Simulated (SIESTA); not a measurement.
Crystal: ZrC.

```
CELL_PARAMETERS angstrom
0.00000 2.36500 2.36500
2.36500 0.00000 2.36500
2.36500 2.36500 0.00000
ATOMIC_POSITIONS crystal
Zr 0.50000 0.50000 0.50000
C 0.00000 0.00000 0.00000
```

Base run:

| Item | Value |
| --- | --- |
| Program | SIESTA 5.4.2 |
| Functional | PBEsol |
| Potentials or basis | PseudoDojo 0.4 standard (PBEsol files) |
| Basis | DZP (energy shift 0.003 Ry; two zetas on semicore shells) |
| Grid cutoff | 800 Ry |
| Energy shift | 0.003 Ry |
| k mesh | 10 × 10 × 10 |
| Occupations | fermi-dirac, width 0.05 eV |
| Spin | no spin polarisation |

Its results: band gap on the k mesh none (metal or under the smearing width); pressure -6.4 GPa.

**Question.** The run is repeated on the same cell with these changes: functional from PBEsol to LDA; potentials or basis from PseudoDojo 0.4 standard (PBEsol files) to PseudoDojo 0.4 standard (LDA files). What comes out?

**Answer.** Band gap on the k mesh none (metal or under the smearing width); pressure -10.3 GPa.

Caveats: the basis of atomic orbitals isn't converged, which shifts pressures, moduli and gaps.

Wall-clock times with 2 atoms in the input: LDA band structure, 58 s on one thread of Arm Neoverse V2; PBEsol single point, 87 s on one thread of Intel Xeon Platinum 8375C (Ice Lake). Launch command: `siesta ZrC.fdf > ZrC.out 2>&1`. Each time covers all that its run computed. The hosts were shared, so the times are rough.
